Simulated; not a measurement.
Fermi surface of SrN₂ (I4/mmm)

```xyz
3
Lattice="-1.8849 1.8849 3.1083 1.8849 -1.8849 3.1083 1.8849 1.8849 -3.1083" Properties=species:S:1:pos:R:3 pbc="T T T"
Sr    0.0000    0.0000    0.0000
N     0.0000    0.0000    2.4859
N     0.0000    0.0000    3.7307
```

Conventional cell: a = 3.770 Å, b = 3.770 Å, c = 6.217 Å, α = 90.00°, β = 90.00°, γ = 90.00°. Around Sr (atom 1) lie 10 N at 2.49 to 2.74 Å. N (atom 2) has 1 N at 1.24 Å as nearest neighbours.

Computed, not measured; unless marked otherwise by PBEsol, all-electron LAPW, with spin-orbit coupling. k mesh 12×12×12, fine mesh 14×14×14, Fermi-Dirac smearing of 0.080 eV, basis error target 1 meV/atom. The cell was relaxed by PAW under this functional.

Levels and slopes are solved on a 14×14×14 mesh, and each state is taken as quadratic over its cell.

Problem. What is the density of states at the Fermi level, and which bare Sommerfeld coefficient follows?

Solution. N(E_F) = 0.466 states/eV/atom (both spins), so γ = (π²/3) k_B² N(E_F) = 1.1 mJ/(mol-atom K²) without electron-phonon or spin-fluctuation enhancement.

Problem. What Drude plasma energy and σ/τ do the band velocities give?

Solution. (ħω_p,α)² = (e²/ε₀VN_k) Σ_nkσ (∂E/∂k_α)² δ(E − E_F) gives ħω_p = (4.50, 4.50, 6.84) eV along x, y, z, and σ/τ = ε₀ω_p² = 4.13×10²⁰ Ω⁻¹m⁻¹s⁻¹ along x. Weighted by the density of states, the mean Fermi speed is 0.565×10⁶ m/s; the surface has an area of 14.6 Å⁻² for each spin direction.

Problem. Which bands cross the Fermi level, and what do they carry?

Solution. 

```
band  filled part  N (states/eV/cell)  speed (10⁶ m/s)  5th to 95th percentile  area (Å⁻²)        filling
   1         0.81                0.33            0.507            0.19 to 0.81        6.18  partly filled
   2         0.81                0.33            0.507            0.19 to 0.81        6.18  partly filled
   3         0.19               0.369            0.617            0.43 to 0.86        8.42  partly filled
   4         0.19               0.369            0.617            0.43 to 0.86        8.42  partly filled
```

Problem. Map the plane k₃ = 0 of the mesh: how many bands lie under the Fermi level at each point, counted from the least on the plane?

Solution. k₁ runs to the right and k₂ upwards, each from −½ to ½ with 0 in the middle (the axes needn't be at right angles):
```
00000000000000
00000000002000
00000022000200
00000222200020
00002222220000
00022222222000
00022222222200
00002222222200
00000222222000
00200022220000
00020002200000
00002000000000
00000000000000
00000000000000
```

Problem. Tabulate the nesting function ξ(q) = Σ δ(ε_k) δ(ε_k+q) on the lines that the mesh holds, over its zone mean.

Solution. The deltas are Gaussians of 0.1 to 0.2 eV, set by mesh and band speed, and are averaged over mesh cells, which smears them further. ξ grows towards q = 0 in any metal, and zigzags from point to point can be the mesh's; no second mesh was run.

```
Fine mesh : 14, 14, 14
```

```
   line   part  nesting
Gamma-X  0.143    1.938
Gamma-X  0.286    1.541
Gamma-X  0.429    1.378
Gamma-X  0.571    1.315
Gamma-X  0.714    1.259
Gamma-X  0.857    1.215
Gamma-X      1    1.047
N-Gamma      0   0.7017
N-Gamma  0.143   0.7105
N-Gamma  0.286   0.7419
N-Gamma  0.429   0.9495
N-Gamma  0.571     1.03
N-Gamma  0.714    1.111
N-Gamma  0.857    1.718
Gamma-M  0.143     1.47
Gamma-M  0.286    1.079
Gamma-M  0.429   0.9956
Gamma-M  0.571     1.13
Gamma-M  0.714    1.381
Gamma-M  0.857     1.52
Gamma-M      1    1.445
```

Problem. What does PAW give for the same cell?

Solution. N(E_F) = 0.466 states/eV/atom and ħω_p,x = 4.49 eV.

Problem. And without spin-orbit coupling?

Solution. N(E_F) = 0.468 states/eV/atom and ħω_p,x = 4.50 eV, on a 16×16×16 mesh.

Limits of these numbers: these sums move with the mesh, by several per cent and more for small sheets; the frozen-core PAW files of the compared runs were fitted under PBE, their cores solved anew for this functional.

Wall-clock times with 3 atoms in the input: PBEsol band structure, 6.1 min; PBEsol band structure with spin-orbit coupling (2 runs), 35 s to 12 min each. They ran on 2 threads of Intel Xeon Platinum 8375C (Ice Lake). Launch command: `dft run input.yaml --threads 2 --pin off --max-ram 6144MiB --backend cpu --events-out ev --progress --plain --runs-dir out`. Each time covers all that its run computed. The hosts were shared, and the program was a development build.
